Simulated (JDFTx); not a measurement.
The system is LuP.

```
Lu P
1.0
     0.00000    2.76186    2.76186
     2.76186    0.00000    2.76186
     2.76186    2.76186    0.00000
Lu P
1 1
Direct
  0.00000 0.00000 0.00000
  0.50000 0.50000 0.50000
```

The cell comes from a database or a generator and needn't be the stable form of this composition.

```yaml
Program: JDFTx 1.7.0 (patched build)
Task: single point
Functional: PBE
Potentials_or_basis: PseudoDojo-SR-PBE-0.5-standard
Cutoff: 1361 eV
Density_cutoff: 5442 eV
k_mesh: 8 × 8 × 8
Occupations: fermi-dirac, width 0.05 eV
Spin: no spin polarisation
```

On this cell: largest force zero by symmetry; band gap on the k mesh none (metal or under the smearing width).

The same run follows on a disturbed copy (atoms moved at random, drawn with an rms of 0.05 Å):

```
Lu P
1.0
     0.00000    2.76186    2.76186
     2.76186    0.00000    2.76186
     2.76186    2.76186    0.00000
Lu P
1 1
Direct
  0.98009 0.00354 0.01725
  0.48992 0.50097 0.49675
```

What does the disturbed cell give?

The energy (extrapolated to zero smearing) moves by +7.8 meV/atom; largest force 0.424 eV/Å; band gap on the k mesh none (metal or under the smearing width).

Forces on the atoms (eV/Å):
```
Lu  -0.372 -0.169  0.113
P    0.368  0.168 -0.114
```

Caveats: forces may be off by hundredths of an eV/Å (some runs).

Run times: of two timed runs behind this (PBE single point; inputs of 2 atoms), the shorter took 93 s of wall time and the longer 13 min, on one thread of Intel Xeon Platinum 8375C (Ice Lake). Launch command: `jdftx -c 1 -i LuP.in -o LuP.out`. The hosts were shared with other jobs, which can slow a run.
